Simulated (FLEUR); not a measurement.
# CrB2 in FLEUR: the effect of Hubbard term

CrB2:

```
Cr B
1.0
     2.97000    0.00000    0.00000
    -1.48500    2.57210    0.00000
     0.00000    0.00000    3.07000
Cr B
1 2
Direct
  0.00000 0.00000 0.00000
  0.66667 0.33333 0.50000
  0.33333 0.66667 0.50000
```

Alike in all runs:

* Program: FLEUR MaX-R8.1 (later development tree)
* Task: single point
* Functional: PBEsol
* Potentials or basis: all-electron
* Basis: FLAPW
* Kmax: 4.83 1/bohr
* k mesh: 8 × 8 × 7
* Occupations: fermi-dirac, width 0.05 eV
* Spin: collinear spin, ferromagnetic start
* Starting moments: [3.001, 0.0, 0.0] μB
* Gmax: 15 1/bohr
* Muffin-tin radii: Cr 2.5, B 1.49 bohr
* lmax: Cr 10, B 8
* lnonsphr: Cr 10, B 8
* Local orbitals a species: Cr 4, B 3
* Max iterations: 100

| Hubbard term | moment (μB) |
| --- | --- |
| Cr d U = 0.0 eV | 1.07 |
| Cr d U = 2 eV | 2.08 |
| Cr d U = 3 eV | 2.31 |
| Cr d U = 4 eV | ? |
| Cr d U = 5 eV | 2.66 |
| Cr d U = 6 eV | 2.76 |

Problem. What does the run with Hubbard term Cr d U = 4 eV give?

Solution. Moment 2.47 μB.

Worked out: A parabola through the other rows of the moment, of slope 0.178 μB per eV there, gives 2.57 μB, against the run's 2.47.

Caveats: a cell with one magnetic atom can't hold antiferromagnetic order, which such compounds often take; the U is typed as a test and isn't derived for this compound.

Time and hardware: 6 timed runs behind this (PBEsol+U single point; inputs of 3 atoms) needed 99 s to 2.5 min of wall time each (median 1.8 min), on one thread of Arm Neoverse V1. Launch command: `inpgen -f crystal.txt -profile fastHighL; fleur_MPI`. The hosts were shared with other jobs, which can slow a run.
